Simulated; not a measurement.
CdS (Greenockite) under changes of volume

One of the cells (25.121 Å³/atom); the others are scaled copies at fixed shape and fractional positions:

```
Cd S
1.0
     4.15000    0.00000    0.00000
    -2.07500    3.59401    0.00000
     0.00000    0.00000    6.73700
Cd S
2 2
Direct
  0.66667 0.33333 0.50000
  0.33333 0.66667 0.00000
  0.66667 0.33333 0.87500
  0.33333 0.66667 0.37500
```

- Program: an electronic-structure code
- Functional: r2SCAN
- Potentials or basis: all-electron LAPW, scalar-relativistic
- Cutoff: 227 eV (chosen from the basis error)
- Basis error allowed: 0.002 eV/atom
- k mesh: 7 × 7 × 4
- Occupations: fermi-dirac, width 0.05 eV
- Spin: no spin polarisation

| volume (Å³/atom) | energy over the lowest point (meV/atom) | pressure (GPa) | gap on the mesh (eV) | largest force (eV/Å) |
| --- | --- | --- | --- | --- |
| 23.614 | 26.48 | 5.2 | 1.81 | 0.084 |
| 24.116 | 12.94 | 3.5 | 1.76 | 0.079 |
| 24.618 | 4.34 | 2.0 | 1.71 | 0.075 |
| 25.121 | ? | ? | ? | ? |
| 25.623 | 0.00 | -0.5 | 1.61 | 0.067 |
| 26.126 | 3.38 | -1.6 | 1.56 | 0.064 |
| 26.628 | 9.96 | -2.6 | 1.52 | 0.060 |

Task: What does the run at 25.121 Å³/atom give?

Result: Energy over the lowest point 0.19 meV/atom; pressure 0.7 GPa; gap on the mesh 1.66 eV; largest force 0.071 eV/Å.

Worked out: A Birch-Murnaghan fit of order 3 (a polynomial in V^(-2/3)) to the other rows has its minimum at 25.39 Å³/atom with B0 = V·E''(V) = 60 GPa and B' = 4.5 at fixed shape and positions, which overstates the stiffness. It gives 0.18 meV/atom at 25.121 Å³/atom, against the run's 0.19, and -dE/dV = 0.7 GPa, against 0.7. A straight line through the other rows of the gap, of slope -2.44 eV per unit of ln V (its deformation potential), gives 1.66 eV, against the run's 1.66.

Energies are extrapolated to zero smearing.

Spin-orbit coupling on Cd is left out.

Cost: 7 timed runs behind this (r2SCAN single point; inputs of 4 atoms) took 19 to 23 s of wall time each (median 21 s), on 2 threads of Arm Neoverse V2. Launch command: `dft run input.yaml --threads 2 --pin off --max-ram 8192MiB --backend cpu --events-out ev --progress --plain --runs-dir out`. The hosts were shared, and the program was a development build.
